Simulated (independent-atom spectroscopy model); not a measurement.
Calculated thin-foil intensities (RBEB ionisation, xraylib yields and rates) for an ideal detector. Only a fixed set of main lines is modelled (Kα, Kβ; from Sc Lℓ, Lη, Lα, Lβ1-4,6,15, Lγ1-3; from Gd Mα and Mβ, which are rough), and Siegbahn partners within 80 eV are merged at their weighted mean. Lines under 0.5 % are left out. Conditions: 60 keV beam, spectrum up to 20 keV.

Task: Which composition gives this spectrum?

```
energy (keV)  relative intensity
       0.811                 5.4
       0.831                 1.3
       0.929                86.1
       0.949                22.1
       1.022                 4.3
       1.902                 1.1
       2.166                29.1
       2.257                10.4
       2.307               100.0
       2.329                 2.3
       2.367                0.71
       2.464                 6.2
       8.041                60.7
       8.905                 8.1
      16.521                 2.7
      16.615                 5.2
      18.617                 1.3
```

In this model the signal per atom, relative to the largest, is 0.987 for the peak at 0.929, 1.00 for the peak at 2.166, 0.860 for the peak at 2.307.

A. Nb₂Cu₃S₃
B. Nb₂CuS₄
C. NbCu₃S₄
D. Nb₃Cu₂S₆

Result: C. Assignments: 0.811 Cu Lℓ, 0.831 Cu Lη, 0.929 Cu Lα1,2, 0.949 Cu Lβ1, 1.022 Cu Lβ3,4, 1.902 Nb Lℓ, 2.166 Nb Lα1,2, 2.257 Nb Lβ1, 2.307 S Kα1,2, 2.329 Nb Lβ3,4, 2.367 Nb Lβ2,15, 2.464 S Kβ1,3, 8.041 Cu Kα1,2, 8.905 Cu Kβ1,3, 16.521 Nb Kα2, 16.615 Nb Kα1, 18.617 Nb Kβ1,3. Intensity over signal per atom gives Cu 86.1/0.987 ≈ 87, Nb 29.1/1.00 ≈ 29, S 100.0/0.860 ≈ 120, in the ratio 3 : 1 : 4.
